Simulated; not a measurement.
Crystal: CrSBr.

```xyz
6
Lattice="3.5405 0.0000 0.0000 0.0000 4.7555 0.0000 0.0000 0.0000 8.3940" Properties=species:S:1:pos:R:3 pbc="T T T"
Br    1.7702    2.3777    2.8040
Br    0.0000    0.0000    5.5901
Cr    0.0000    2.3777    1.0178
Cr    1.7702    0.0000    7.3762
S     0.0000    0.0000    0.5918
S     1.7702    2.3777    7.8023
```

The cell is a database's computed one.

Base run:

```yaml
Program: an electronic-structure code
Functional: PBEsol
Potentials_or_basis: built-in PAW
Cutoff: "420 eV (not typed: the program's choice for these potentials)"
k_mesh: 6 × 5 × 3
Occupations: fermi-dirac, width 0.05 eV
Spin: collinear spin, ferromagnetic start
Starting_moments: "[0.0, 0.0, 3.75, 3.75, 0.0, 0.0] μB"
Fixed_moment: 7.5 μB
```

Its results: pressure -0.1 GPa; site moments Br +0.11; Cr +2.96; S +0.10 μB; largest force 0.132 eV/Å.

**Question.** The run is repeated on the same cell with these changes: fixed moment from 7.5 μB to 9 μB; moments at the start from [0.0, 0.0, 3.75, 3.75, 0.0, 0.0] to [0.0, 0.0, 4.5, 4.5, 0.0, 0.0]. What comes out?

**Answer.** Pressure 3.0 GPa; site moments Br +0.20; Cr +3.17; S +0.33 μB; largest force 0.695 eV/Å.

Caveats: the total moment is fixed, so each spin has its own Fermi level; only a ferromagnetic start was run, and an antiferromagnetic order may lie lower in energy; the PAW data sets come from PBE, with cores solved anew for the run's functional, which leaves a small shift of forces and pressure; the thresholds are loose for stress.

Cost: of two timed runs behind this (PBEsol single point; inputs of 6 atoms), the shorter took 12 s of wall time and the longer 15 s, on 2 threads of Arm Neoverse V1. Launch command: `dft run input.yaml --threads 2 --pin off --max-ram 5632MiB --backend cpu --events-out ev --progress --plain --runs-dir out`. The hosts were shared, and the program was a development build.
